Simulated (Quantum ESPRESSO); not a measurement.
# AlP (F-43m) in Quantum ESPRESSO: settings compared, part 2 of 2

Quantum ESPRESSO 7.5.

### 3 Single point, PBE+D3(BJ), 19.03 Å³/atom

pw.in

```
&CONTROL
  calculation = 'scf'
  prefix = 'pwscf'
  outdir = './tmp'
  pseudo_dir = './pseudo'
  tprnfor = .true.
  tstress = .true.
  disk_io = 'nowf'
/
&SYSTEM
  ibrav = 0
  nat = 2
  ntyp = 2
  ecutwfc = 44
  nbnd = 9
  occupations = 'smearing'
  smearing = 'fd'
  degauss = 0.00367493
  vdw_corr = 'grimme-d3'
  dftd3_version = 4
/
&ELECTRONS
  conv_thr = 4d-10
  electron_maxstep = 120
  mixing_beta = 0.5
/
ATOMIC_SPECIES
P     30.9738 P.upf
Al    26.9815 Al.upf
CELL_PARAMETERS angstrom
   0.0000000000    2.6698619393    2.6698619393
   2.6698619393    0.0000000000    2.6698619393
   2.6698619393    2.6698619393    0.0000000000
ATOMIC_POSITIONS crystal
P      0.7500000000    0.7500000000    0.7500000000
Al     0.0000000000    0.0000000000    0.0000000000
K_POINTS automatic
8 8 8 0 0 0
```

Potentials or basis: PseudoDojo 0.4.1 SR PBE standard.

On the command line:

```console
> OMP_NUM_THREADS=1 pw.x -in pw.in > pw.out
```

pw.out:

```text
This program is part of the open-source Quantum ESPRESSO suite
     for quantum simulation of materials; please cite
[... 9 lines left out ...]
     --------------------
     sticks:   dense  smooth     PW     G-vecs:    dense   smooth      PW
     Sum         613     613    199                10081    10081    1807

     Using Slab Decomposition

     bravais-lattice index     =            0
     lattice parameter (alat)  =       7.1351  a.u.
     unit-cell volume          =     256.8579 (a.u.)^3
     number of atoms/cell      =            2
     number of atomic types    =            2
     number of electrons       =         8.00
     number of Kohn-Sham states=            9
     kinetic-energy cutoff     =      44.0000  Ry
     charge density cutoff     =     176.0000  Ry
     scf convergence threshold =      4.0E-10
     mixing beta               =       0.5000
     number of iterations used =            8  plain     mixing
     Exchange-correlation= PBE
                           (   1   4   3   4   0   0   0)

     celldm(1)=   7.135143  celldm(2)=   0.000000  celldm(3)=   0.000000
     celldm(4)=   0.000000  celldm(5)=   0.000000  celldm(6)=   0.000000

     crystal axes: (cart. coord. in units of alat)
               a(1) = (   0.000000   0.707107   0.707107 )
               a(2) = (   0.707107   0.000000   0.707107 )
               a(3) = (   0.707107   0.707107   0.000000 )

     reciprocal axes: (cart. coord. in units 2 pi/alat)
               b(1) = ( -0.707107  0.707107  0.707107 )
               b(2) = (  0.707107 -0.707107  0.707107 )
               b(3) = (  0.707107  0.707107 -0.707107 )

     PseudoPot. # 1 for P  read from file:
     P.upf
     Pseudo is Norm-conserving + core correction, Zval =  5.0
     Generated using ONCVPSP code by D. R. Hamann
     Using radial grid of 1298 points,  6 beta functions with:
                l(1) =   0
                l(2) =   0
                l(3) =   1
                l(4) =   1
                l(5) =   2
                l(6) =   2

     PseudoPot. # 2 for Al read from file:
     Al.upf
     Pseudo is Norm-conserving + core correction, Zval =  3.0
     Generated using ONCVPSP code by D. R. Hamann
     Using radial grid of 1876 points,  6 beta functions with:
                l(1) =   0
                l(2) =   0
                l(3) =   1
                l(4) =   1
                l(5) =   2
                l(6) =   2

     atomic species   valence    mass     pseudopotential
     P                 5.00    30.97380     P ( 1.00)
     Al                3.00    26.98150     Al( 1.00)

     24 Sym. Ops. (no inversion) found

   Cartesian axes

     site n.     atom                  positions (alat units)
         1        P      tau(   1) = (   1.0606602   1.0606602   1.0606602  )
         2        Al     tau(   2) = (   0.0000000   0.0000000   0.0000000  )

     --------------------------------------------
     DFT-D3 Dispersion Correction (3-body terms):
     --------------------------------------------
       Reference C6 values for interpolation:

         atom   Coordination number   C6
         Al         0.000          1081.08
         Al         0.965           875.51
         Al         1.931           513.50
         Al         2.915           307.19
         P          0.000           383.38
         P          0.995           361.25
         P          2.010           351.11
         P          2.986           303.38

       Values used:

         atom   Coordination number  R0_AB[au]  C6      C8
         P          4.373            3.309    303.38  16807.02
         Al         4.503            3.789    307.19  29441.29

         Molecular C6 ( Ry / a.u.^6 ) =      1218.75

     number of k points=    29  Fermi-Dirac smearing, width (Ry)=  0.0037
                       cart. coord. in units 2pi/alat
        k(    1) = (   0.0000000   0.0000000   0.0000000), wk =   0.0039062
        k(    2) = (   0.0883883   0.0883883  -0.0883883), wk =   0.0312500
        k(    3) = (   0.1767767   0.1767767  -0.1767767), wk =   0.0312500
        k(    4) = (   0.2651650   0.2651650  -0.2651650), wk =   0.0312500
        k(    5) = (  -0.3535534  -0.3535534   0.3535534), wk =   0.0156250
        k(    6) = (   0.1767767   0.0000000   0.0000000), wk =   0.0234375
[... 21 lines left out ...]
        k(   28) = (  -0.7071068   0.1767767  -0.0000000), wk =   0.0468750
        k(   29) = (  -0.7071068   0.3535534   0.0000000), wk =   0.0234375

     Dense  grid:    10081 G-vectors     FFT dimensions: (  32,  32,  32)

     Initial potential from superposition of free atoms

     starting charge       7.9974, renormalised to       8.0000
     Starting wfcs are    8 randomized atomic wfcs +    1 random wfcs

     Self-consistent Calculation

     iteration #  1     ecut=    44.00 Ry     beta= 0.50
     Davidson diagonalization with overlap
     ethr =  1.00E-02,  avg # of iterations =  6.6

     total energy              =     -18.60356903 Ry
     estimated scf accuracy    <       0.09662558 Ry
[... 19 lines left out ...]
     total energy              =     -18.61661597 Ry
     estimated scf accuracy    <       0.00001253 Ry

     iteration #  5     ecut=    44.00 Ry     beta= 0.50
     Davidson diagonalization with overlap
     c_bands:  1 eigenvalues not converged
     ethr =  1.57E-07,  avg # of iterations =  4.0

     total energy              =     -18.61662461 Ry
     estimated scf accuracy    <       0.00000091 Ry

     iteration #  6     ecut=    44.00 Ry     beta= 0.50
     Davidson diagonalization with overlap
     ethr =  1.14E-08,  avg # of iterations =  2.2
[... 11 lines left out ...]
     iteration #  8     ecut=    44.00 Ry     beta= 0.50
     Davidson diagonalization with overlap
     ethr =  6.40E-11,  avg # of iterations =  2.0

     End of self-consistent calculation

          k = 0.0000 0.0000 0.0000 (  1243 PWs)   bands (ev):

    -6.2146   5.6919   5.6919   5.6919   9.5497  10.3407  10.3407  10.3407
    14.5807

          k = 0.0884 0.0884-0.0884 (  1273 PWs)   bands (ev):
[... 16 lines left out ...]
    -4.3677  -0.1459   4.8887   4.8887   8.7504  10.5190  10.5190  14.1417
    18.1253

          k = 0.1768 0.0000 0.0000 (  1279 PWs)   bands (ev):

    -5.9667   4.5965   5.1817   5.1817   9.7069  10.5946  11.1815  11.1815
    13.1647

          k = 0.2652 0.0884-0.0884 (  1282 PWs)   bands (ev):
[... 21 lines left out ...]
    -5.1244   1.7823   4.0035   5.2247   9.8873  10.9017  11.0890  12.7841
    13.3456

          k = 0.0000-0.1768 0.1768 (  1275 PWs)   bands (ev):

    -5.7285   3.4542   4.6045   5.5457  10.2921  10.5411  10.7970  11.9925
    13.1185

          k = 0.3536 0.0000 0.0000 (  1283 PWs)   bands (ev):

    -5.2591   2.7601   4.3099   4.3099   8.5598   9.8268  13.0144  13.0144
    14.1856

          k = 0.4419 0.0884-0.0884 (  1273 PWs)   bands (ev):
[... 11 lines left out ...]
    -3.9853   0.4554   2.3869   4.3248   8.8130  12.0742  12.5359  13.6647
    15.0365

          k = 0.0000-0.3536 0.3536 (  1264 PWs)   bands (ev):

    -4.5142   1.1841   2.6592   4.8001   9.5320  11.9681  12.0430  12.6709
    13.3581

          k = 0.5303-0.0000 0.0000 (  1266 PWs)   bands (ev):

    -4.2615   1.0303   3.6721   3.6721   7.5514   8.5304  15.2102  15.2102
    16.8525

          k =-0.0884-0.6187 0.6187 (  1264 PWs)   bands (ev):

    -3.7937   0.4506   2.9109   3.6041   7.6440   8.9936  15.3064  15.3845
    17.5646

          k = 0.0000-0.5303 0.5303 (  1260 PWs)   bands (ev):

    -3.6665   0.4700   1.9968   3.8426   8.0604  10.9133  14.4050  14.7898
    15.5621

          k =-0.7071 0.0000 0.0000 (  1266 PWs)   bands (ev):

    -3.6360   0.1502   3.4467   3.4467   7.1275   8.1342  17.3206  17.3211
    17.9981

          k = 0.3536 0.1768 0.0000 (  1275 PWs)   bands (ev):

    -5.0566   2.0904   3.6582   4.7217   9.6074  10.7127  11.2569  12.7276
    14.2971

          k =-0.2652-0.4419 0.6187 (  1261 PWs)   bands (ev):
[... 16 lines left out ...]
    -3.7345   0.5442   2.2640   3.3682   9.0727  11.0613  12.4161  14.3411
    15.6380

          k = 0.0000-0.3536 0.5303 (  1258 PWs)   bands (ev):

    -3.8748   0.6909   2.0966   3.7210   9.5624  11.4636  12.1580  13.8454
    15.1666

          k =-0.7071 0.1768-0.0000 (  1262 PWs)   bands (ev):

    -3.6060   0.3367   2.8451   2.9953   8.2822   9.3266  14.6450  15.0518
    17.4251

          k =-0.7071 0.3536 0.0000 (  1256 PWs)   bands (ev):

    -3.5752   0.6002   2.2609   2.6495  10.0198  11.8759  11.9493  12.2851
    17.4993

     the Fermi energy is     6.4186 ev

!    total energy              =     -18.61662489 Ry
     estimated scf accuracy    <          9.2E-11 Ry
     smearing contrib. (-TS)   =      -0.00000000 Ry
     internal energy E=F+TS    =     -18.61662489 Ry

     The total energy is F=E-TS. E is the sum of the following terms:
     one-electron contribution =       3.87896487 Ry
     hartree contribution      =       1.75485512 Ry
     xc contribution           =      -6.37144641 Ry
     ewald contribution        =     -17.83274630 Ry
     DFT-D3 Dispersion         =      -0.04625216 Ry

     convergence has been achieved in   8 iterations

     Forces acting on atoms (cartesian axes, Ry/au):

     atom    1 type  1   force =     0.00000000    0.00000000    0.00000000
     atom    2 type  2   force =     0.00000000   -0.00000000   -0.00000000

     Total force =     0.000000     Total SCF correction =     0.000000

     Computing stress (Cartesian axis) and pressure

          total   stress  (Ry/bohr**3)                   (kbar)     P=       64.73
   0.00044001   0.00000000  -0.00000000           64.73        0.00       -0.00
  -0.00000000   0.00044001   0.00000000           -0.00       64.73        0.00
  -0.00000000  -0.00000000   0.00044001           -0.00       -0.00       64.73

=------------------------------------------------------------------------------=
   JOB DONE.
=------------------------------------------------------------------------------=
```

It took 4.7 s on 1 thread of Arm Neoverse V1, shared host; peak memory 0.09 GiB.

Results:

| Property | Result |
| --- | --- |
| Free energy | -253.2921 eV |
| Pressure | 6.5 GPa |
| Band gap on the k mesh | 1.44 eV, indirect (least direct gap 3.68 eV) |

### 4 Single point, PBE+D3(BJ), 19.44 Å³/atom

Changes to pw.in since step 3:

```diff
@@ -30,5 +30,5 @@
 CELL_PARAMETERS angstrom
-   0.0000000000    2.6698619393    2.6698619393
-   2.6698619393    0.0000000000    2.6698619393
-   2.6698619393    2.6698619393    0.0000000000
+   0.0000000000    2.6886644034    2.6886644034
+   2.6886644034    0.0000000000    2.6886644034
+   2.6886644034    2.6886644034    0.0000000000
 ATOMIC_POSITIONS crystal
```

On the command line:

```console
> OMP_NUM_THREADS=1 pw.x -in pw.in > pw.out
```

It took 4.6 s on 1 thread of Arm Neoverse V1, shared host; peak memory 0.09 GiB.

The run converged. Its results:

| Item | Value |
| --- | --- |
| Free energy | -253.3189 eV |
| Pressure | 4.2 GPa |
| Band gap on the k mesh | 1.48 eV, indirect (least direct gap 3.68 eV) |

### 5 Single point, PBE+D3(BJ), 19.84 Å³/atom

Changes to pw.in since step 4:

```diff
@@ -30,5 +30,5 @@
 CELL_PARAMETERS angstrom
-   0.0000000000    2.6886644034    2.6886644034
-   2.6886644034    0.0000000000    2.6886644034
-   2.6886644034    2.6886644034    0.0000000000
+   0.0000000000    2.7072075025    2.7072075025
+   2.7072075025    0.0000000000    2.7072075025
+   2.7072075025    2.7072075025    0.0000000000
 ATOMIC_POSITIONS crystal
```

On the command line:

```console
> OMP_NUM_THREADS=1 pw.x -in pw.in > pw.out
```

Wall time 4.7 s (1 thread of Arm Neoverse V1, shared host); peak memory 0.09 GiB.

It converged, with:

```
Free energy            : -253.3347 eV
Pressure               : 2.1 GPa
Band gap on the k mesh : 1.53 eV, indirect (least direct gap 3.50 eV)
```

### 6 Single point, PBE+D3(BJ), 20.25 Å³/atom

Changes to pw.in since step 5:

```diff
@@ -30,5 +30,5 @@
 CELL_PARAMETERS angstrom
-   0.0000000000    2.7072075025    2.7072075025
-   2.7072075025    0.0000000000    2.7072075025
-   2.7072075025    2.7072075025    0.0000000000
+   0.0000000000    2.7255000000    2.7255000000
+   2.7255000000    0.0000000000    2.7255000000
+   2.7255000000    2.7255000000    0.0000000000
 ATOMIC_POSITIONS crystal
```

Potentials or basis: PseudoDojo 0.4.1 SR PBE standard.

On the command line:

```console
> OMP_NUM_THREADS=1 pw.x -in pw.in > pw.out
```

Run time: 4.6 s. Hardware: 1 thread of Arm Neoverse V1, shared host; peak memory 0.09 GiB.

The run converged. Its results:

| Item | Value |
| --- | --- |
| Free energy | -253.3405 eV |
| Pressure | 0.2 GPa |
| Band gap on the k mesh | 1.57 eV, indirect (least direct gap 3.33 eV) |

### 7 Single point, PBE+D3(BJ), 20.65 Å³/atom

Changes to pw.in since step 6:

```diff
@@ -30,5 +30,5 @@
 CELL_PARAMETERS angstrom
-   0.0000000000    2.7255000000    2.7255000000
-   2.7255000000    0.0000000000    2.7255000000
-   2.7255000000    2.7255000000    0.0000000000
+   0.0000000000    2.7435501949    2.7435501949
+   2.7435501949    0.0000000000    2.7435501949
+   2.7435501949    2.7435501949    0.0000000000
 ATOMIC_POSITIONS crystal
```

On the command line:

```console
> OMP_NUM_THREADS=1 pw.x -in pw.in > pw.out
```

It took 4.7 s on 1 thread of Arm Neoverse V1, shared host; peak memory 0.09 GiB.

Results (log left out):

```
Free energy            : -253.3373 eV
Pressure               : -1.5 GPa
Band gap on the k mesh : 1.60 eV, indirect (least direct gap 3.16 eV)
```

### 8 Single point, PBE+D3(BJ), 21.06 Å³/atom

Changes to pw.in since step 7:

```diff
@@ -30,5 +30,5 @@
 CELL_PARAMETERS angstrom
-   0.0000000000    2.7435501949    2.7435501949
-   2.7435501949    0.0000000000    2.7435501949
-   2.7435501949    2.7435501949    0.0000000000
+   0.0000000000    2.7613659551    2.7613659551
+   2.7613659551    0.0000000000    2.7613659551
+   2.7613659551    2.7613659551    0.0000000000
 ATOMIC_POSITIONS crystal
```

On the command line:

```console
> OMP_NUM_THREADS=1 pw.x -in pw.in > pw.out
```

Run time: 4.7 s. Hardware: 1 thread of Arm Neoverse V1, shared host; peak memory 0.09 GiB.

Results (log left out):

- Free energy: -253.3259 eV
- Pressure: -3.0 GPa
- Band gap on the k mesh: 1.64 eV, indirect (least direct gap 3.00 eV)

### 9 Single point, PBE+D3(BJ), 21.46 Å³/atom

Changes to pw.in since step 8:

```diff
@@ -30,5 +30,5 @@
 CELL_PARAMETERS angstrom
-   0.0000000000    2.7613659551    2.7613659551
-   2.7613659551    0.0000000000    2.7613659551
-   2.7613659551    2.7613659551    0.0000000000
+   0.0000000000    2.7789547475    2.7789547475
+   2.7789547475    0.0000000000    2.7789547475
+   2.7789547475    2.7789547475    0.0000000000
 ATOMIC_POSITIONS crystal
```

Potentials or basis: PseudoDojo 0.4.1 SR PBE standard.

On the command line:

```console
> OMP_NUM_THREADS=1 pw.x -in pw.in > pw.out
```

Run time: 4.8 s. Hardware: 1 thread of Arm Neoverse V1, shared host; peak memory 0.09 GiB.

It converged, with:

- Free energy: -253.3072 eV
- Pressure: -4.4 GPa
- Band gap on the k mesh: 1.68 eV, indirect (least direct gap 2.84 eV)

### 10 Equation of state, PBE+D3(BJ)

No new run: the results of the series are fitted here.

What came out:

```
Equilibrium volume                      : 20.30 Å³/atom
Bulk modulus                            : 88 GPa
Pressure derivative of the bulk modulus : 4.1
```

Energy against volume, from the lowest point:
```tsv
volume (Å³/atom)	energy (meV/atom)
19.031	24.21
19.436	10.79
19.841	2.90
20.246	0.00
20.651	1.61
21.056	7.28
21.461	16.63
```

### 11 Comparison with measurements

Step 2. Against the measured gap of AlP, 2.505 eV (indirect; 4.2 K; a printed reference work, data compilation), the calculated 1.57 eV is off by -0.94 eV. The value is that of PBE, without temperature or zero-point motion. Semilocal functionals fall short of measured gaps as a rule.
